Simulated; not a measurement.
## TePt: the effect of functional

The system is TePt.

```
Pt Te
1.0
     1.95478    1.12860    6.57101
    -1.95478    1.12860    6.57101
     0.00000   -2.25719    6.57101
Pt Te
2 2
Direct
  0.12967 0.12967 0.12967
  0.87033 0.87033 0.87033
  0.40200 0.40200 0.40200
  0.59800 0.59800 0.59800
```

The cell isn't the ideal one: volume scaled by 0.96.

Alike in all runs:

* Program: an electronic-structure code
* Task: single point
* Potentials or basis: all-electron LAPW, scalar-relativistic
* Cutoff: 298 eV (chosen from the basis error)
* Basis error allowed: 0.002 eV/atom
* k mesh: 8 × 8 × 8
* Occupations: fermi-dirac, width 0.05 eV
* Spin: no spin polarisation

Task: One run gave: pressure 2.9 GPa; largest force 0.45 eV/Å. Which functional did it use?
A. r2SCAN
B. LDA
C. PBEsol

Result: B.

| functional | pressure (GPa) | largest force (eV/Å) |
| --- | --- | --- |
| LDA | 2.9 | 0.45 |
| PBEsol | 5.6 | 0.63 |
| r2SCAN | 8.9 | 0.67 |

Wall-clock times with 4 atoms in the input: LDA single point, 39 s; PBEsol single point, 40 s; r2SCAN single point, 45 s. They ran on 2 threads of Intel Xeon Platinum 8488C (Sapphire Rapids). Each time covers all that its run computed. The hosts were shared, and the program was a development build.
